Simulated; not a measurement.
# AlPt3: from the listed structure to its properties

The task, for AlPt3: relax cell and atoms.

Method: DFT PBE, scalar-relativistic, plane waves, PAW.

## (1) Starting point

It takes space group Pm-3m (No. 221, cubic). The conventional cell has a = 3.890 Å, b = 3.890 Å, c = 3.890 Å, α = 90.00°, β = 90.00°, γ = 90.00°. Al (site symmetry m-3m) has 12 Pt at 2.75 Å as nearest neighbours. Pt (site symmetry 4/mmm) is surrounded by 4 Al at 2.75 Å and 8 Pt at 2.75 Å.

Coordinates:

```cif
data_structure
_symmetry_space_group_name_H-M 'P 1'
_symmetry_Int_Tables_number 1
_cell_length_a 3.8899
_cell_length_b 3.8899
_cell_length_c 3.8899
_cell_angle_alpha 90.000
_cell_angle_beta 90.000
_cell_angle_gamma 90.000
_cell_volume 58.86
loop_
_atom_site_label
_atom_site_type_symbol
_atom_site_fract_x
_atom_site_fract_y
_atom_site_fract_z
_atom_site_occupancy
Al1 Al 0.00000 0.00000 0.00000 1
Pt1 Pt 0.00000 0.50000 0.50000 1
Pt2 Pt 0.50000 0.50000 0.00000 1
Pt3 Pt 0.50000 0.00000 0.50000 1
```

Source of the structure: the Materials Project (structure only).

## (2) Probe: one point at the start

The input, input.yaml:

```yaml
crystal:
  lattice:
    - [3.88993174, 0.0, 0.0]
    - [0.0, 3.88993174, 0.0]
    - [0.0, 0.0, 3.88993174]
  atoms:
    - { symbol: Al, position: [0.0, 0.0, 0.0] }
    - { symbol: Pt, position: [0.0, 0.5, 0.5] }
    - { symbol: Pt, position: [0.5, 0.5, 0.0] }
    - { symbol: Pt, position: [0.5, 0.0, 0.5] }
basis:
  ecutwfc: 420
kpoints:
  mp_grid: { grid: [6, 6, 6] }
hamiltonian:
  xc: pbe
scf:
  occupations: { method: gaussian, width: 0.1 }
output:
  forces: true
  stress: true
  eigenvalues: true
```

Run with:

```bash
> dft run input.yaml --threads 1 --pin off --max-ram 2560MiB --backend cpu --events-out ev --progress --plain --runs-dir out
```

Standard output, shortened:

```text
Warning: RAYON_NUM_THREADS=1 ignored (pool sized by the plan → 1); use --threads N
[...]
Pseudopotentials: kind: paw
Pseudopotential: Al, paw, valence charge 3, recommended cutoff 420 eV (normal), Al.paw
Pseudopotential: Pt, paw, valence charge 18, recommended cutoff 420 eV (normal), Pt.paw
Functional definition: PBE
[...]
Crystal: 4 atoms, lattice volume = 58.861 Å³
Basis set: ecut = 420 eV, 1189 PW (Γ), exchange–correlation on 54×54×54 points (8 copies of the dense FFT grid, shifted against one another)
Bands: 35, of which v1, the nominal top of the filled ones, is band 29 counted from 1 (28 counted from 0)
Symmetry: 48 space group operations
Space group: Pm-3m (ITA 221), of the structure as read, at distance tolerance 3.9e-5 Å
k-points: 20 of 216
[...]
SCF iter   1: F=—  HF=-38109.253699 eV  |F-HF|=—  |Δ(HF+E_count)|=         —  Δρ=7.24e-3  dr2=2.69e-2  ethr=1.77e-3  ⟨swp⟩=5.9  Hψ=2610  notcnv=0
[...]
SCF iter   6: F=-38109.250876 eV  HF=-38109.250876 eV  |F-HF|=7.35e-9  |Δ(HF+E_count)|=   1.69e-7  Δρ=7.94e-6  dr2=2.83e-8  ethr=1.75e-10  ⟨swp⟩=7.3  Hψ=2797  notcnv=0
[...]
SCF converged after 6 iterations
Free energy (F): -38109.250876 eV
[...]
E sigma→0 (E₀):  -38109.241680 eV
Entropy (-TS):   -0.018391 eV (-4.598 meV/atom)
Fermi energy:    20.212933 eV
[...]
--- Forces (eV/Å), atoms counted from 1 ---
  atom   1  Al    -0.00000000    -0.00000000    -0.00000000
  atom   2  Pt     0.00000000     0.00000000    -0.00000000
  atom   3  Pt     0.00000000    -0.00000000    -0.00000000
  atom   4  Pt     0.00000000    -0.00000000    -0.00000000
[...]
--- Stress (GPa, compression-positive) ---
        5.450751       0.000000       0.000000
        0.000000       5.450751       0.000000
        0.000000       0.000000       5.450751
  P = ⅓ Tr σ = 5.4508 GPa (54.508 kbar)
--- Band table (eV; the first three rows and the last of 20) ---
[...]
```

It took 4.6 s on 1 thread of AMD EPYC (Zen 3), shared host; peak memory 0.34 GiB.

The probe gives pressure 5.5 GPa, largest force 0.00 eV/Å, gap on this mesh none (metal). By this gap the next run takes a mesh of 12×12×12.

## (3) Relaxing cell and atoms

input.yaml, as its differences from that of step 2:

```diff
@@ -13,3 +13,3 @@
 kpoints:
-  mp_grid: { grid: [6, 6, 6] }
+  mp_grid: { grid: [12, 12, 12] }
 hamiltonian:
@@ -22 +22,6 @@
   eigenvalues: true
+relax:
+  adjacent_minimum: "off"
+  f_tol: 0.005
+  max_steps: 80
+  cell: { stress_tol: 0.05 }
```

Run with:

```bash
> dft run input.yaml --threads 1 --pin off --max-ram 2560MiB --backend cpu --events-out ev --progress --plain --runs-dir out
```

Standard output:

```text
Warning: RAYON_NUM_THREADS=1 ignored (pool sized by the plan → 1); use --threads N
Engine: dft, x86_64-unknown-linux-gnu
Pseudopotentials: kind: paw
Pseudopotential: Al, paw, valence charge 3, recommended cutoff 420 eV (normal), Al.paw
Pseudopotential: Pt, paw, valence charge 18, recommended cutoff 420 eV (normal), Pt.paw
Functional definition: PBE
  parameter kappa = 0.804
  parameter beta = 0.06672455060314922
  exchange = pbe_x(kappa = kappa, mu = beta*pi^2/3)
  correlation = pbe_c(beta = beta)
Crystal: 4 atoms, lattice volume = 58.861 Å³
Basis set: ecut = 420 eV, 1189 PW (Γ), exchange–correlation on 54×54×54 points (8 copies of the dense FFT grid, shifted against one another)
Bands: 35, of which v1, the nominal top of the filled ones, is band 29 counted from 1 (28 counted from 0)
Symmetry: 48 space group operations
Space group: Pm-3m (ITA 221), of the structure as read, at distance tolerance 3.9e-5 Å
k-points: 84 of 1728
Non-local potential: Al, projectors of the file, l = 0: 2, l = 1: 2, l = 2: 1
Non-local potential: Pt, projectors of the file, l = 0: 3, l = 1: 2, l = 2: 2, l = 3: 1
PAW form: soft (Blöchl's): semilocal exchange-correlation on the pseudo side does not see the compensation charge
PAW one-centre angular grid: Al, 110 points (default); XC on 64 Gauss nodes
PAW one-centre angular grid: Pt, 590 points (default); XC on 64 Gauss nodes
Initial density: superposition of atomic densities (neutral atoms: chi_scale 0, normalization atom), corrected by the library's trained network
Initial wavefunctions: pseudopotential atomic-orbital guess
Functional: x = pbe(κ = 0.804, μ = 0.2195149727645171), c = pbe(β = 0.06672455060314922)
SCF iter   1: F=—  HF=-38109.260520 eV  |F-HF|=—  |Δ(HF+E_count)|=         —  Δρ=7.42e-3  dr2=3.03e-2  ethr=1.77e-3  ⟨swp⟩=5.8  Hψ=10972  notcnv=0
preconditioner: auto → Kerker (q_TF=auto, 2.714 Å⁻¹)  [metal: Δε(μ)=0.012 eV  Ē_g=8.649 eV  σ=0.100 eV  W_gap=0.07  n_scr=18 (ndim 8)  ℏωp=27.8 eV  f_vac=0.000  D(μ)=3.32/eV (n_scr^D=26)]
SCF iter   2: F=—  HF=-38109.258477 eV  |F-HF|=—  |Δ(HF+E_count)|=   2.04e-3  Δρ=3.71e-3  dr2=8.91e-3  ethr=5.31e-5  ⟨swp⟩=1.7  Hψ=3956  notcnv=0
SCF iter   3: F=—  HF=-38109.257026 eV  |F-HF|=—  |Δ(HF+E_count)|=   1.45e-3  Δρ=5.74e-4  dr2=3.24e-4  ethr=1.56e-5  ⟨swp⟩=2.4  Hψ=3975  notcnv=0
SCF iter   4: F=—  HF=-38109.256932 eV  |F-HF|=—  |Δ(HF+E_count)|=   9.41e-5  Δρ=1.23e-4  dr2=1.63e-5  ethr=5.69e-7  ⟨swp⟩=2.2  Hψ=3993  notcnv=0
SCF iter   5: F=—  HF=-38109.257024 eV  |F-HF|=—  |Δ(HF+E_count)|=   9.20e-5  Δρ=3.18e-5  dr2=4.78e-7  ethr=2.86e-8  ⟨swp⟩=2.0  Hψ=3942  notcnv=0
SCF iter   6: F=-38109.257024 eV  HF=-38109.257024 eV  |F-HF|=1.43e-8  |Δ(HF+E_count)|=   1.13e-7  Δρ=7.61e-6  dr2=3.23e-8  ethr=1.75e-10  ⟨swp⟩=7.4  Hψ=11566  notcnv=0
SCF 1 converged in 6 iterations: F = -38109.257024 eV  dr2 = 3.23e-8
relax step   1: F+E_penalty+E_count = -38109.25702421 eV  Δ(F+E_penalty+E_count) = +0.000e0 eV  max|allowed force component| = 5.632e-29 eV/Å  Δτ_max = 0.0000 Å  P = +5.365 GPa  Ω = 58.861 Å³  (6 SCF iters, dr2 threshold 1.00e-7 eV, accepted)
Crystal: 4 atoms, lattice volume = 61.911 Å³
Basis set: ecut = 420 eV, 1213 PW (Γ), exchange–correlation on 54×54×54 points (8 copies of the dense FFT grid, shifted against one another)
Initial density: handed on by an earlier stage of this run
Initial wavefunctions: those handed on with the density
iter 1 solved again at ethr=7.78e-5 eV; its pass at ethr=3.10e-3 eV (dr2=4.44e-2 eV) is discarded
SCF iter   1: F=—  HF=-38109.255926 eV  |F-HF|=—  |Δ(HF+E_count)|=         —  Δρ=7.05e-3  dr2=4.52e-2  ethr=7.78e-5  ⟨swp⟩=1.0  Hψ=13251  notcnv=0
preconditioner: auto → Kerker (q_TF=auto, 2.691 Å⁻¹)  [metal: Δε(μ)=0.011 eV  Ē_g=8.258 eV  σ=0.100 eV  W_gap=0.06  n_scr=18 (ndim 8)  ℏωp=27.1 eV  f_vac=0.000  D(μ)=3.51/eV (n_scr^D=32)]
SCF iter   2: F=—  HF=-38109.248465 eV  |F-HF|=—  |Δ(HF+E_count)|=   7.46e-3  Δρ=3.70e-3  dr2=1.36e-2  ethr=7.78e-5  ⟨swp⟩=1.0  Hψ=2940  notcnv=0
SCF iter   3: F=—  HF=-38109.245629 eV  |F-HF|=—  |Δ(HF+E_count)|=   2.84e-3  Δρ=6.41e-4  dr2=4.37e-4  ethr=2.39e-5  ⟨swp⟩=2.2  Hψ=3915  notcnv=0
SCF iter   4: F=—  HF=-38109.245501 eV  |F-HF|=—  |Δ(HF+E_count)|=   1.28e-4  Δρ=1.69e-4  dr2=3.09e-5  ethr=7.67e-7  ⟨swp⟩=2.6  Hψ=4734  notcnv=0
SCF iter   5: F=—  HF=-38109.245592 eV  |F-HF|=—  |Δ(HF+E_count)|=   9.06e-5  Δρ=6.14e-5  dr2=2.37e-6  ethr=5.42e-8  ⟨swp⟩=2.0  Hψ=4126  notcnv=0
SCF iter   6: F=-38109.245591 eV  HF=-38109.245591 eV  |F-HF|=1.16e-8  |Δ(HF+E_count)|=   5.68e-7  Δρ=1.11e-5  dr2=5.98e-8  ethr=7.02e-10  ⟨swp⟩=5.0  Hψ=11461  notcnv=0
SCF 2 converged in 6 iterations: F = -38109.245591 eV  dr2 = 5.98e-8
relax step   2: F+E_penalty+E_count = -38109.24559128 eV  Δ(F+E_penalty+E_count) = +1.143e-2 eV  max|allowed force component| = 5.338e-29 eV/Å  Δτ_max = 0.0000 Å  P = -5.827 GPa  Ω = 61.911 Å³  energy of the carried Pulay correction = -1.495e-3 eV  (6 SCF iters, dr2 threshold 4.00e-7 eV, rejected (line search))
Crystal: 4 atoms, lattice volume = 60.285 Å³
iter 1 solved again at ethr=2.41e-5 eV; its pass at ethr=3.10e-3 eV (dr2=1.37e-2 eV) is discarded
SCF iter   1: F=—  HF=-38109.280933 eV  |F-HF|=—  |Δ(HF+E_count)|=         —  Δρ=3.75e-3  dr2=1.21e-2  ethr=2.41e-5  ⟨swp⟩=1.0  Hψ=13019  notcnv=0
preconditioner: auto → Kerker (q_TF=auto, 2.703 Å⁻¹)  [metal: Δε(μ)=0.003 eV  Ē_g=8.442 eV  σ=0.100 eV  W_gap=0.02  n_scr=18 (ndim 8)  ℏωp=27.5 eV  f_vac=0.000  D(μ)=3.45/eV (n_scr^D=32)]
SCF iter   2: F=—  HF=-38109.278908 eV  |F-HF|=—  |Δ(HF+E_count)|=   2.03e-3  Δρ=1.94e-3  dr2=3.54e-3  ethr=2.13e-5  ⟨swp⟩=1.0  Hψ=2940  notcnv=0
SCF iter   3: F=—  HF=-38109.278172 eV  |F-HF|=—  |Δ(HF+E_count)|=   7.36e-4  Δρ=3.35e-4  dr2=1.17e-4  ethr=6.21e-6  ⟨swp⟩=2.3  Hψ=3963  notcnv=0
SCF iter   4: F=—  HF=-38109.278136 eV  |F-HF|=—  |Δ(HF+E_count)|=   3.57e-5  Δρ=8.60e-5  dr2=7.20e-6  ethr=2.05e-7  ⟨swp⟩=2.5  Hψ=4434  notcnv=0
SCF iter   5: F=—  HF=-38109.278236 eV  |F-HF|=—  |Δ(HF+E_count)|=   1.00e-4  Δρ=2.68e-5  dr2=4.28e-7  ethr=1.26e-8  ⟨swp⟩=2.0  Hψ=4131  notcnv=0
SCF iter   6: F=—  HF=-38109.278237 eV  |F-HF|=—  |Δ(HF+E_count)|=   5.02e-7  Δρ=5.39e-6  dr2=1.22e-8  ethr=7.51e-10  ⟨swp⟩=2.2  Hψ=4507  notcnv=0
SCF iter   7: F=—  HF=-38109.278237 eV  |F-HF|=—  |Δ(HF+E_count)|=  6.55e-10  Δρ=9.28e-7  dr2=3.27e-10  ethr=2.14e-11  ⟨swp⟩=2.0  Hψ=4098  notcnv=0
SCF iter   8: F=-38109.278237 eV  HF=-38109.278237 eV  |F-HF|=7.28e-12  |Δ(HF+E_count)|=  8.00e-11  Δρ=1.88e-7  dr2=1.62e-11  ethr=1.00e-12  ⟨swp⟩=4.0  Hψ=9429  notcnv=0
SCF 3 converged in 8 iterations: F = -38109.278237 eV  dr2 = 1.62e-11
relax step   3: F+E_penalty+E_count = -38109.27823690 eV  Δ(F+E_penalty+E_count) = -2.121e-2 eV  max|allowed force component| = 1.762e-28 eV/Å  Δτ_max = 0.0000 Å  P = -0.295 GPa  Ω = 60.285 Å³  energy of the carried Pulay correction = -7.073e-4 eV  (8 SCF iters, accepted)
Crystal: 4 atoms, lattice volume = 60.205 Å³
iter 1 solved again at ethr=4.62e-8 eV; its pass at ethr=3.10e-3 eV (dr2=2.64e-5 eV) is discarded
SCF iter   1: F=—  HF=-38109.278257 eV  |F-HF|=—  |Δ(HF+E_count)|=         —  Δρ=1.84e-4  dr2=2.97e-5  ethr=4.62e-8  ⟨swp⟩=2.2  Hψ=12616  notcnv=0
preconditioner: auto → Kerker (q_TF=auto, 2.704 Å⁻¹)  [metal: Δε(μ)=0.008 eV  Ē_g=8.465 eV  σ=0.100 eV  W_gap=0.04  n_scr=18 (ndim 8)  ℏωp=27.5 eV  f_vac=0.000  D(μ)=3.44/eV (n_scr^D=32)]
SCF iter   2: F=—  HF=-38109.278351 eV  |F-HF|=—  |Δ(HF+E_count)|=   9.45e-5  Δρ=9.43e-5  dr2=8.30e-6  ethr=4.62e-8  ⟨swp⟩=1.0  Hψ=2940  notcnv=0
SCF iter   3: F=—  HF=-38109.278349 eV  |F-HF|=—  |Δ(HF+E_count)|=   1.80e-6  Δρ=1.71e-5  dr2=3.90e-7  ethr=1.46e-8  ⟨swp⟩=1.7  Hψ=3290  notcnv=0
iter 4 did not close the SCF: its close was put off for the readings that it lacked (scf_convergence_deferred on its scf_iter line)
SCF iter   4: F=-38109.278349 eV  HF=-38109.278349 eV  |F-HF|=1.41e-8  |Δ(HF+E_count)|=   1.15e-7  Δρ=4.90e-6  dr2=2.17e-8  ethr=6.84e-10  ⟨swp⟩=2.2  Hψ=3761  notcnv=0
iter 5 did not close the SCF: its close was put off for the readings that it lacked (scf_convergence_deferred on its scf_iter line)
SCF iter   5: F=-38109.278349 eV  HF=-38109.278349 eV  |F-HF|=1.67e-10  |Δ(HF+E_count)|=   7.16e-9  Δρ=1.04e-6  dr2=5.53e-10  ethr=3.81e-11  ⟨swp⟩=2.1  Hψ=4057  notcnv=0
SCF iter   6: F=-38109.278349 eV  HF=-38109.278349 eV  |F-HF|=7.28e-12  |Δ(HF+E_count)|=  8.00e-11  Δρ=2.08e-7  dr2=1.91e-11  ethr=1.00e-12  ⟨swp⟩=1.0  Hψ=7499  notcnv=0
SCF 4 converged in 6 iterations: F = -38109.278349 eV  dr2 = 1.91e-11
relax step   4: F+E_penalty+E_count = -38109.27834911 eV  Δ(F+E_penalty+E_count) = -1.122e-4 eV  max|allowed force component| = 3.418e-30 eV/Å  Δτ_max = 0.0000 Å  P = -0.001 GPa  Ω = 60.205 Å³  energy of the carried Pulay correction = -6.684e-4 eV  (6 SCF iters, dr2 threshold 2.18e-7 eV, accepted)
Initial wavefunctions: pseudopotential atomic-orbital guess (no wavefunctions were taken with the density)
iter 1 solved again at ethr=1.92e-8 eV; its pass at ethr=3.10e-3 eV (dr2=1.10e-5 eV) is discarded
SCF iter   1: F=—  HF=-38109.278890 eV  |F-HF|=—  |Δ(HF+E_count)|=         —  Δρ=1.44e-4  dr2=5.61e-7  ethr=1.92e-8  ⟨swp⟩=3.2  Hψ=17910  notcnv=0
preconditioner: auto → Kerker (q_TF=auto, 2.704 Å⁻¹)  [metal: Δε(μ)=0.009 eV  Ē_g=8.466 eV  σ=0.100 eV  W_gap=0.05  n_scr=18 (ndim 8)  ℏωp=27.5 eV  f_vac=0.000  D(μ)=3.44/eV (n_scr^D=32)]
SCF iter   2: F=—  HF=-38109.279006 eV  |F-HF|=—  |Δ(HF+E_count)|=   1.17e-4  Δρ=7.34e-5  dr2=1.41e-7  ethr=9.85e-10  ⟨swp⟩=2.0  Hψ=4191  notcnv=0
SCF iter   3: F=—  HF=-38109.279013 eV  |F-HF|=—  |Δ(HF+E_count)|=   6.66e-6  Δρ=2.28e-6  dr2=3.39e-10  ethr=2.48e-10  ⟨swp⟩=3.0  Hψ=5318  notcnv=0
SCF iter   4: F=—  HF=-38109.279013 eV  |F-HF|=—  |Δ(HF+E_count)|=   5.21e-9  Δρ=3.82e-7  dr2=4.92e-11  ethr=1.00e-12  ⟨swp⟩=1.2  Hψ=3062  notcnv=0
iter 5 did not close the SCF: its close was put off for the readings that it lacked (scf_convergence_deferred on its scf_iter line)
SCF iter   5: F=-38109.279013 eV  HF=-38109.279013 eV  |F-HF|=1.46e-11  |Δ(HF+E_count)|=  2.91e-11  Δρ=6.21e-8  dr2=3.99e-12  ethr=1.00e-12  ⟨swp⟩=1.0  Hψ=2940  notcnv=0
iter 6 did not close the SCF: its close was put off for the readings that it lacked (scf_convergence_deferred on its scf_iter line)
SCF iter   6: F=-38109.279013 eV  HF=-38109.279013 eV  |F-HF|=0.00e0  |Δ(HF+E_count)|=  7.28e-12  Δρ=1.34e-8  dr2=1.97e-13  ethr=1.00e-12  ⟨swp⟩=1.0  Hψ=2940  notcnv=0
iter 7 did not close the SCF: its close was put off for the readings that it lacked (scf_convergence_deferred on its scf_iter line)
SCF iter   7: F=-38109.279013 eV  HF=-38109.279013 eV  |F-HF|=7.28e-12  |Δ(HF+E_count)|=  7.28e-12  Δρ=3.69e-9  dr2=7.80e-15  ethr=1.00e-12  ⟨swp⟩=1.0  Hψ=2940  notcnv=0
iter 8 did not close the SCF: its close was put off for the readings that it lacked (scf_convergence_deferred on its scf_iter line)
SCF iter   8: F=-38109.279013 eV  HF=-38109.279013 eV  |F-HF|=7.28e-12  |Δ(HF+E_count)|=  7.28e-12  Δρ=6.53e-10  dr2=9.27e-17  ethr=1.00e-12  ⟨swp⟩=1.0  Hψ=2940  notcnv=0
SCF iter   9: F=-38109.279013 eV  HF=-38109.279013 eV  |F-HF|=7.28e-12  |Δ(HF+E_count)|=  1.46e-11  Δρ=1.39e-10  dr2=8.86e-18  ethr=1.00e-12  ⟨swp⟩=1.0  Hψ=6216  notcnv=0
SCF 5 converged in 9 iterations: F = -38109.279013 eV  dr2 = 8.86e-18
relax step   5: F+E_penalty+E_count = -38109.27901297 eV  Δ(F+E_penalty+E_count) = -6.639e-4 eV  max|allowed force component| = 9.935e-30 eV/Å  Δτ_max = 0.0000 Å  P = -0.004 GPa  Ω = 60.205 Å³  stress off target by 4.43e-3 GPa  SCF on the basis re-selected at this cell (its energy is not comparable with the rows above)  (9 SCF iters)
basis re-selected at this cell: Δ(F+E_penalty+E_count) = -6.639e-4 eV, ΔP = -0.003 GPa vs the last step (what re-selecting the basis moved, of the pressure what is left beyond the Pulay correction that the steps carried, after the strain that the cell walked since its last selection, with what the two solves' SCF thresholds leave and, on support functions, any second-order correction that the steps lacked; it is no measure of the basis error at this ecutwfc). This SCF's stress stands 4.43e-3 GPa from its target on what of the cell is left free (relax.cell.stress_tol is 5.00e-2 GPa) and its largest allowed force component is 9.93e-30 eV/Å (relax.f_tol is 5.00e-3 eV/Å): within both
SCF converged after 9 iterations
Free energy (F): -38109.279013 eV
Harris-Foulkes:  -38109.279013 eV  (|F-HF|=7.28e-12)
Internal energy: -38109.261804 eV  (E = F + TS)
E sigma→0 (E₀):  -38109.270408 eV
Entropy (-TS):   -0.017209 eV (-4.302 meV/atom)
Fermi energy:    19.618198 eV
--- Per-component energies (eV) ---
  E_band       = -540.240887
  E_kinetic    = 1938.707072
  E_local      = -5640.159877  (includes V_loc(G=0)·N_el)
  E_nonlocal   = 606.219106
  E_hartree    = 2182.178350
  E_xc         = -827.599964
  E_vxc        = -940.917619  (∫ρ·V_xc dr)
  E_paw        = -28828.540673  (= ΣΔE_a)
  E_vpaw       = -868.446871  (= ΣTr[D̂ρ^β])
  E_aug_tail   = 0.000604  (compensation charges beyond the density's cutoff)
  E_ewald      = -7540.066420
  E_smearing   = -0.017209  (= −TS)
  E_closure    = -0.000000  (closes the sum)
  Σ components = -38109.279013   (vs F -38109.279013, Δ=0.00e0)
--- Forces (eV/Å), atoms counted from 1 ---
  atom   1  Al    -0.00000000     0.00000000    -0.00000000
  atom   2  Pt    -0.00000000    -0.00000000    -0.00000000
  atom   3  Pt    -0.00000000     0.00000000    -0.00000000
  atom   4  Pt     0.00000000    -0.00000000     0.00000000
  max |Σ_I F_I| component: 2.33e-30 eV/Å
--- Stress (GPa, compression-positive) ---
       -0.004431      -0.000000      -0.000000
       -0.000000      -0.004431       0.000000
       -0.000000       0.000000      -0.004431
  P = ⅓ Tr σ = -0.0044 GPa (-0.044 kbar)
--- Band table (eV; the first three rows and the last of 84) ---
  k-point 0: bands = ["-78.7752", "-78.7416", "-78.7416", "-33.1568", "-33.1568", "-33.1568", "-32.9455", "-32.9455", "-32.9455", "-32.8364", "-32.8364", "-32.8364", "9.1565", "12.5226", "13.8588", "13.8588", "13.8631", "13.8631", "13.8631", "17.2194", "17.2194", "17.2194", "18.7181", "18.7181", "19.7249", "19.8576", "19.8576", "19.8576", "20.2218", "20.2218", "20.2218", "25.5206", "26.6579", "26.6579", "28.5738"]
  k-point 1: bands = ["-78.7747", "-78.7421", "-78.7416", "-33.1537", "-33.1537", "-33.1516", "-32.9464", "-32.9464", "-32.9458", "-32.8422", "-32.8387", "-32.8387", "9.2421", "12.5801", "13.8420", "13.8885", "13.9045", "13.9045", "13.9349", "17.1408", "17.1408", "17.1759", "18.5999", "18.7202", "19.4381", "19.4381", "19.5531", "19.6443", "20.2221", "20.7073", "20.7073", "25.5655", "26.6241", "26.6568", "28.6416"]
  k-point 2: bands = ["-78.7733", "-78.7436", "-78.7416", "-33.1450", "-33.1450", "-33.1365", "-32.9490", "-32.9490", "-32.9463", "-32.8590", "-32.8450", "-32.8450", "9.4959", "12.7419", "13.7787", "13.9610", "14.0256", "14.0256", "14.1577", "16.9402", "16.9402", "17.0544", "18.2212", "18.7201", "18.9048", "18.9048", "18.9071", "19.4115", "20.2227", "21.4332", "21.4332", "25.0983", "26.6585", "27.3056", "28.6444"]
  k-point 83: bands = ["-78.7528", "-78.7528", "-78.7528", "-33.2741", "-33.1086", "-33.1086", "-33.1086", "-32.8672", "-32.8672", "-32.8347", "-32.8347", "-32.8347", "11.8599", "13.1711", "13.1711", "13.1711", "15.8382", "15.8382", "15.8382", "17.1438", "17.1438", "17.1438", "17.5720", "17.5720", "17.5720", "17.8719", "17.8719", "19.3056", "19.7630", "19.7630", "19.7630", "23.0990", "23.9803", "23.9803", "23.9803"]
--- Relaxed structure (4 steps of the walk, 3 accepted, 1 SCFs on fresh bases) ---
  F+E_penalty+E_count = -38109.27901297 eV   max|allowed force component| = 9.935e-30 eV/Å   (the final SCF, on the basis selected at the relaxed cell)
  cell:  # Å, volume = 60.2054 Å³
    - [3.9193309363932687, 6.7407548053553255e-34, -2.728400754548584e-34]
    - [6.7407548053553255e-34, 3.9193309363932687, 0.0]
    - [-4.65433069893582e-34, 0.0, 3.9193309363932687]
  atoms:
    - { symbol: Al, position: [-6.684090322823215e-48, -3.752471760181455e-48, -1.1704190886730496e-97] }
    - { symbol: Pt, position: [-1.8859027794410532e-47, 0.5, 0.5] }
    - { symbol: Pt, position: [0.5, 0.5, 0.0] }
    - { symbol: Pt, position: [0.5, -9.408131779524529e-49, 0.5] }
```

Wall time 96 s (1 thread of AMD EPYC (Zen 3), shared host); peak memory 0.44 GiB.

Relaxation path:

```
step  E - E(step 1) (eV/cell)  largest force component (eV/Å)  pressure (GPa)  volume (Å³)
   1                   0.0000                          0.0000            5.37        58.86
   2                   0.0114                          0.0000           -5.83        61.91
   3                  -0.0212                          0.0000           -0.29        60.28
   4                  -0.0213                          0.0000            0.00        60.21
   5                  -0.0220                          0.0000            0.00        60.21
```

Step 1 is the start. Step 5 repeats the geometry before it on a plane-wave basis chosen anew for that cell, so its energy need not be comparable with the rows above. Step 2 was tried and not accepted.

|  | before | after | change |
| --- | --- | --- | --- |
| a (Å) | 3.890 | 3.919 | +0.8 % |
| b (Å) | 3.890 | 3.919 | +0.8 % |
| c (Å) | 3.890 | 3.919 | +0.8 % |
| volume (Å³/atom) | 14.72 | 15.05 | +2.3 % |
| shortest distance (Å) | 2.751 | 2.771 | +0.8 % |
| space group (0.01 Å) | Pm-3m | Pm-3m | same |

Forces and stress were held to the start's 48 operations: a distortion of lower symmetry was not tested.

## (4) Outcome

```
                                                               quantity                                                                      value
                                                           relaxed cell  a = 3.919 Å, b = 3.919 Å, c = 3.919 Å, α = 90.00°, β = 90.00°, γ = 90.00°
                                                   space group (0.01 Å)                                                            Pm-3m (No. 221)
                                                                 volume                                                              15.05 Å³/atom
formation energy (elements from runs with the same settings, not shown)                                                              -0.68 eV/atom
```

The cell grew by 2.3 % in volume on relaxing. The runs treat Pt without spin-orbit coupling.
